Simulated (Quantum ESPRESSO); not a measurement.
Crystal: SiO2.

```
CELL_PARAMETERS angstrom
4.23317 0.00000 0.00000
0.00000 4.23317 0.00000
0.00000 0.00000 2.69349
ATOMIC_POSITIONS crystal
Si 0.00000 0.00000 0.00000
Si 0.50000 0.50000 0.50000
O 0.80684 0.19316 0.50000
O 0.30684 0.30684 0.00000
O 0.19316 0.80684 0.50000
O 0.69316 0.69316 0.00000
```

The cell comes from a database or a generator and needn't be the stable form of this composition.

Base run:

| Property | Result |
| --- | --- |
| Program | Quantum ESPRESSO 7.5 |
| Functional | PBE |
| Potentials or basis | GBRV 1.5 PBE |
| Cutoff | 612 eV |
| Density cutoff | 4898 eV |
| k mesh | 4 × 4 × 8, shifted |
| Occupations | fermi-dirac, width 0.05 eV |
| Spin | no spin polarisation |

Its results: pressure 0.1 GPa; largest force 0.003 eV/Å; electronic dielectric tensor (diagonal) 3.42, 3.42, 3.60.

**Question.** After a change of settings the same cell gave: pressure 7.1 GPa; largest force 0.034 eV/Å; electronic dielectric tensor (diagonal) 3.33, 3.33, 3.52. Which change was it?
A. functional from PBE to LDA; potentials or basis from GBRV 1.5 PBE to GBRV 1.5 LDA
B. functional from PBE to AM05
C. functional from PBE to BLYP
D. functional from PBE to PBEsol; potentials or basis from GBRV 1.5 PBE to GBRV 1.5 PBEsol

**Answer.** C.

BLYP binds less tightly than PBE, so the same cell stands under more pressure.

Caveats: the potentials were made for another functional, which shifts forces and pressure (some runs); the cell is more than 3 GPa from zero pressure, which shifts response properties (some runs).

Run times: 6 timed runs behind this (inputs of 6 atoms) took 4 to 5 min of wall time each (median 4.6 min), on one thread of Intel Xeon at 2.5 GHz (Skylake/Cascade Lake). The hosts were shared with other jobs, which can slow a run.
